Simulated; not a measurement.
Crystal: TlCl.

```
Tl Cl
1.0
     3.83400    0.00000    0.00000
     0.00000    3.83400    0.00000
     0.00000    0.00000    3.83400
Tl Cl
1 1
Direct
  0.00000 0.00000 0.00000
  0.50000 0.50000 0.50000
```

| Property | Result |
| --- | --- |
| Program | unnamed code |
| Task | relaxation of cell and atoms |
| Functional | RPBE |
| Dispersion | D4 |
| Potentials or basis | built-in PAW |
| Cutoff | 420 eV (not typed: the program's choice for these potentials) |
| k mesh | 7 × 7 × 7 |
| Occupations | fermi-dirac, width 0.05 eV |
| Spin | no spin polarisation |

At the start: volume 28.18 Å³/atom.

**Question.** Where does the relaxation end?

**Answer.** It ends after 10 steps and the volume is 31.02 Å³/atom (+10.1 %); space group Pm-3m (No. 221, to 0.05 Å).

The path:
| step | energy change (eV) | largest force (eV/Å) | volume (Å³) |
| --- | --- | --- | --- |
| 1 | 0.0000 | 0.0000 | 56.36 |
| 2 | -0.1112 | 0.0000 | 59.25 |
| 3 | -0.2180 | 0.0000 | 68.19 |
| 4 | -0.2435 | 0.0000 | 66.85 |
| 5 | -0.3188 | 0.0000 | 63.11 |
| 6 | -0.3268 | 0.0000 | 62.49 |
| 7 | -0.3283 | 0.0000 | 61.82 |
| 8 | -0.3290 | 0.0000 | 62.07 |
| 9 | -0.3290 | 0.0000 | 62.05 |
| 10 | -0.3297 | 0.0000 | 62.05 |

Final structure:
```
Tl Cl
1.0
     3.95892    0.00000    0.00000
     0.00000    3.95892    0.00000
     0.00000    0.00000    3.95892
Tl Cl
1 1
Direct
  0.00000 0.00000 0.00000
  0.50000 0.50000 0.50000
```

Caveat: the plane-wave basis is chosen anew once the cell has moved, so the energies of steps on either side of that aren't comparable; the volume moved by +10 % from the deposited cell, more than functionals usually miss; the PAW data sets come from PBE, with cores solved anew for the run's functional, which leaves a small shift of forces and pressure.

Timing: the RPBE+D4 cell relaxation behind this (2 atoms in its input) needed 14 s of wall time on 2 threads of Intel Xeon at 2.5 GHz (Skylake/Cascade Lake), with a peak memory of 0.35 GiB. The command was `dft run input.yaml --threads 2 --pin off --max-ram 5632MiB --backend cpu --events-out ev --progress --plain --runs-dir out`. The host was shared, so the time is rough. The program was a development build.
